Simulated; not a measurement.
Geometry optimisation: input, command and trajectory.

```yaml
crystal:
  lattice:
    - [0.0, 3.0556818245, 3.0556818245]
    - [3.0556818245, 0.0, 3.0556818245]
    - [3.0556818245, 3.0556818245, 0.0]
  atoms:
    - { symbol: Be, position: [0.3752511076, 0.8742466773, 0.3752511076] }
    - { symbol: Be, position: [0.3752511076, 0.3752511076, 0.8742466773] }
    - { symbol: Be, position: [0.3752511076, 0.3752511076, 0.3752511076] }
    - { symbol: Be, position: [0.8742466773, 0.3752511076, 0.3752511076] }
    - { symbol: Be, position: [0.75, 0.75, 0.75] }
    - { symbol: Au, position: [0.0, 0.0, 0.0] }
basis:
  ecutwfc: 420
kpoints:
  mp_grid: { grid: [10, 10, 10] }
hamiltonian:
  xc: pbesol
scf:
  occupations: { method: gaussian, width: 0.1 }
output:
  forces: true
  stress: true
  eigenvalues: true
relax:
  adjacent_minimum: "off"
  f_tol: 0.008
  max_steps: 50
  cell: { stress_tol: 0.08, p_target: -2.0 }
```

```bash
dft run input.yaml --threads 1 --pin off --max-ram 2560MiB --backend cpu --events-out ev --progress --plain --runs-dir out
```

Theory: DFT PBEsol, scalar-relativistic, plane waves, PAW.

Of 4 frames 3 are shown, positions in Å and forces in eV/Å; the SCF threshold varies from step to step. Steps run on the plane waves of an earlier cell, with a Pulay correction in the pressure. The basis is chosen afresh for the last frame, the zero of the energies, and at times for earlier ones too; energy and pressure can step there, also at an unchanged geometry. Where two frames share a geometry here, they differ by under 2 meV/atom and 0.3 GPa. The relaxation lowers the enthalpy F + PV at the target pressure, so the free energy itself can rise.

```xyz
6
Lattice="0.0000 3.0557 3.0557 3.0557 0.0000 3.0557 3.0557 3.0557 0.0000" Properties=species:S:1:pos:R:3:forces:R:3 pbc="T T T" step=1 free_energy_over_end_meV_per_atom=0.72 pressure_GPa=-2.70
Be    3.8181    2.2933    3.8181    0.0029   -0.0029    0.0029
Be    3.8181    3.8181    2.2933    0.0029    0.0029   -0.0029
Be    2.2933    2.2933    2.2933   -0.0029   -0.0029   -0.0029
Be    2.2933    3.8181    3.8181   -0.0029    0.0029    0.0029
Be    4.5835    4.5835    4.5835    0.0000    0.0000    0.0000
Au    0.0000    0.0000    0.0000    0.0000    0.0000    0.0000
6
Lattice="0.0000 3.0511 3.0511 3.0511 0.0000 3.0511 3.0511 3.0511 0.0000" Properties=species:S:1:pos:R:3:forces:R:3 pbc="T T T" step=2 free_energy_over_end_meV_per_atom=0.06 pressure_GPa=-2.08
Be    3.8123    2.2898    3.8123    0.0003   -0.0003    0.0003
Be    3.8123    3.8123    2.2898    0.0003    0.0003   -0.0003
Be    2.2898    2.2898    2.2898   -0.0003   -0.0003   -0.0003
Be    2.2898    3.8123    3.8123   -0.0003    0.0003    0.0003
Be    4.5766    4.5766    4.5766    0.0000    0.0000    0.0000
Au    0.0000    0.0000    0.0000    0.0000    0.0000    0.0000
6
Lattice="0.0000 3.0504 3.0504 3.0504 0.0000 3.0504 3.0504 3.0504 0.0000" Properties=species:S:1:pos:R:3:forces:R:3 pbc="T T T" step=4 free_energy_over_end_meV_per_atom=0.00 pressure_GPa=-2.00
Be    3.8116    2.2893    3.8116    0.0001   -0.0001    0.0001
Be    3.8116    3.8116    2.2893    0.0001    0.0001   -0.0001
Be    2.2893    2.2893    2.2893   -0.0001   -0.0001   -0.0001
Be    2.2893    3.8116    3.8116   -0.0001    0.0001    0.0001
Be    4.5756    4.5756    4.5756    0.0000    0.0000    0.0000
Au    0.0000    0.0000    0.0000    0.0000    0.0000    0.0000
```

It took 21 s on 1 thread of Arm Neoverse V1, with other jobs on the host, peak memory 0.34 GiB.

Spin–orbit coupling is left out, which can shift energies with elements as heavy as these.